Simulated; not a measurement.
Settings and field gradients in InRhO3

Cell: a computed structure from the Materials Project (it need not be an observed phase), atoms as given.

Space group Pnma (No. 62); a = 5.4988, b = 7.8663, c = 5.3407 Å.

| site | Wyckoff | site symmetry | x | y | z |
| --- | --- | --- | --- | --- | --- |
| In | 4c | .m. | 0.5623 | 0.2500 | 0.5249 |
| Rh | 4b | -1 | 0.5000 | 0.0000 | 0.0000 |
| O9 | 4c | .m. | 0.9301 | 0.2500 | 0.3638 |
| O13 | 8d | 1 | 0.8002 | 0.0783 | 0.8030 |

One atom of each set is listed.

Reference run. Method: Kohn–Sham DFT, PBE, plane waves and PAW, scalar-relativistic, 420 eV cutoff, Γ-centred 4×3×4 k-points, Fermi–Dirac smearing 0.02 eV.

It gives V_zz (10²¹ V/m²) In -9.18 (η 0.61), Rh 7.36 (η 0.64), O13 7.21 (η 0.96), among others. Each of these runs changes the input as listed (caps on SCF iterations aside):

A. basis.ecutrho_ratio: not typed → 12; kpoints.mp_grid.grid: [4, 3, 4] → [2, 2, 2]
B. scf.occupations.width: 0.02 → 0.01; scf.n_extra_bands: not typed → 1

Question: Which of these changes matter for the gradients?

Answer: 

```csv
run,In V_zz (η),Rh V_zz (η),O13 V_zz (η),"largest change of a gradient tensor, all atoms",note
A,-9.11 (0.64),7.56 (0.67),7.29 (0.94),0.55,converged; mesh coarser than the reference's
B,-9.18 (0.61),7.36 (0.64),7.21 (0.96),0.00,converged
```

Run A moves them most, on Rh (V_zz from 7.36 to 7.56).

Run A changes basis.ecutrho_ratio, kpoints.mp_grid.grid together, so the table can't tell their shares apart.

On the reference run: Without spin–orbit coupling (the program notes it for In and Rh) the gradients can shift by some per cent, and by up to a factor of two, as the program warns. With these PAW files V_zz is typically within 2 to 3 % of all-electron values, but misses above 10 % occur on Rh. With a gap of 0.3 eV on this mesh, the gradients can still move by some per cent as the k-mesh gets denser.

Timing: 3 timed runs behind this (inputs of 20 atoms) took 20 to 46 s of wall time each, on one thread of Arm Neoverse V2. Launch command: `dft run input.yaml --threads 1 --pin off --max-ram 2560MiB --backend cpu --events-out ev --progress --plain --runs-dir out`. The hosts were shared with other jobs. The program was a development build.
